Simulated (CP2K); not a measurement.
# MnAu: single point with LDA

The system is MnAu.

```
Au Mn
1.0
     6.37745    0.00000    0.00000
     0.00000    3.18872    0.00000
     0.00000    0.00000    3.30986
Au Mn
2 2
Direct
  0.00000 0.00000 0.00000
  0.50000 0.00000 0.00000
  0.25000 0.50000 0.50000
  0.75000 0.50000 0.50000
```

The cell comes from a database or a generator and needn't be the stable form of this composition.

```yaml
Program: CP2K 2026.2
Task: single point
Functional: LDA
Potentials_or_basis: GTH_POTENTIALS Au GTH-PADE-q11, Mn GTH-PADE-q15; DZVP-MOLOPT-SR-GTH basis
Density_cutoff: 6803 eV
k_mesh: 3 × 6 × 6
Occupations: fermi-dirac, width 0.05 eV
Spin: collinear spin, ferrimagnetic start
Starting_moments: "[0.0, 0.0, 4.0, -2.0] μB"
```

```
Pressure         : -9.8 GPa
Net moment       : 0.00 μB per cell
Absolute moment  : 8.58 μB per cell
Site moments     : Au -0.00; Mn +4.21, -4.21 μB
Mulliken charges : Au -0.74; Mn +0.74 e
```

Stress tensor (GPa, compression positive):
```
-10.65   0.00   0.00
  0.00  -9.71   0.00
  0.00   0.00  -9.12
```

Wall time 4.4 min on 1 thread of Arm Neoverse N1 (shared host), peak memory 0.49 GiB.

Caveat: Mulliken charges move with the basis; the basis of atomic orbitals isn't converged, which shifts pressures, moduli and gaps. The run has no spin-orbit coupling, so splittings on Au are missing.
